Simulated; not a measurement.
All cells below were computed with r2SCAN (plane-wave PAW, no spin polarisation, atoms fixed as given).

Task: Rank them by pressure, from most stretched to most compressed.
A.
BaTiO3 (500 eV, 6×6×3 mesh on the cell that ran, as a rule the primitive one, fermi-dirac 0.1 eV)
Space group R3m:H (No. 160). a = 5.729 Å, b = 5.729 Å, c = 7.046 Å, α = 90.00°, β = 90.00°, γ = 120.00°
```csv
atom,site,symmetry,x,y,z
Ba,3a,3m,0.0000,0.0000,0.0000
Ti,3a,3m,0.3333,0.6667,0.1787
O,9b,.m,0.1693,0.8307,0.3191
```
B.
TaSnS2 (500 eV, 12×12×2 mesh on the cell that ran, as a rule the primitive one, fermi-dirac 0.1 eV)
Space group P6_3/mmc (No. 194). a = 3.309 Å, b = 3.309 Å, c = 17.451 Å, α = 90.00°, β = 90.00°, γ = 120.00°
| atom | site | symmetry | x | y | z |
| --- | --- | --- | --- | --- | --- |
| Ta | 2d | -6m2 | 0.3333 | 0.6667 | 0.7500 |
| S | 4e | 3m. | 0.0000 | 0.0000 | 0.6606 |
| Sn | 2a | -3m. | 0.0000 | 0.0000 | 0.5000 |
C.
ScCuO2 (500 eV, 9×9×3 mesh on the cell that ran, as a rule the primitive one, gaussian 0.0317 eV)
```cif
data_structure
_symmetry_space_group_name_H-M 'P6_3/mmc'
_symmetry_Int_Tables_number 194
_cell_length_a 3.1987
_cell_length_b 3.1987
_cell_length_c 11.2345
_cell_angle_alpha 90.000
_cell_angle_beta 90.000
_cell_angle_gamma 120.000
_cell_volume 99.55
loop_
_atom_site_label
_atom_site_type_symbol
_atom_site_symmetry_multiplicity
_atom_site_Wyckoff_symbol
_atom_site_fract_x
_atom_site_fract_y
_atom_site_fract_z
_atom_site_occupancy
Sc1 Sc 2 a 0.00000 0.00000 0.00000 1
O1 O 4 f 0.33333 0.66667 0.08940 1
Cu1 Cu 2 c 0.33333 0.66667 0.25000 1
```

Result: A (-4.9 GPa), B (1.0 GPa), C (3.7 GPa).

Origins: BaTiO3, a database entry at a rescaled volume; TaSnS2, a database entry at a rescaled volume; ScCuO2, a database entry at a rescaled volume. Caveats for one or more cells: many states at the Fermi level without spin polarisation, so a magnetic state may lie lower.

Time and hardware: 3 timed runs behind this (inputs of 8 to 10 atoms) took 97 s to 2.9 min of wall time each, on one thread (processor not recorded). The program was a development build.
